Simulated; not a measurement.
Space group Fm-3m (No. 225). a = 7.279 Å, b = 7.279 Å, c = 7.279 Å, α = 90.00°, β = 90.00°, γ = 90.00°
| atom | site | symmetry | x | y | z |
| --- | --- | --- | --- | --- | --- |
| Na | 8c | -43m | 0.2500 | 0.7500 | 0.7500 |
| Te | 4a | m-3m | 0.0000 | 0.0000 | 0.0000 |

Equation of state of this Na$_{2}$Te structure (not necessarily the ground state), with shape and atoms relaxed at each volume where symmetry leaves them free. The calculation used an electronic-structure code, DFT r2SCAN, scalar-relativistic, plane waves, PAW.

Cutoff 500 eV; k points 6×6×6 on the computed 3-atom cell (Γ-centred); Gaussian smearing, width 0.02 eV; no spin polarisation.

| V (Å³/atom) | E − E(largest V) (meV/atom) | P (GPa) | gap on mesh (eV) |
| --- | --- | --- | --- |
| 28.277 | 19.98 | 3.48 | 3.06 |
| 29.241 | 2.40 | 2.39 | 2.95 |
| 30.205 | -9.13 | 1.46 | 2.85 |
| 31.169 | -15.50 | 0.67 | 2.76 |
| 32.133 | -17.47 | 0.00 | 2.67 |
| 33.097 | -15.72 | -0.57 | 2.58 |
| 34.061 | -10.77 | -1.06 | 2.51 |
| 35.346 | 0.00 | -1.60 | 2.41 |

Problem. Fit a third-order Birch–Murnaghan equation to E(V).

Solution. V0 = 32.14 Å³/atom, B0 = 21 GPa, B0' = 4.3.

Spin-orbit coupling is left out, which matters for the bands of heavy elements.

Cost: 8 runs of about 0.99 core-minutes in all, on Arm Neoverse V1 (shared hosts).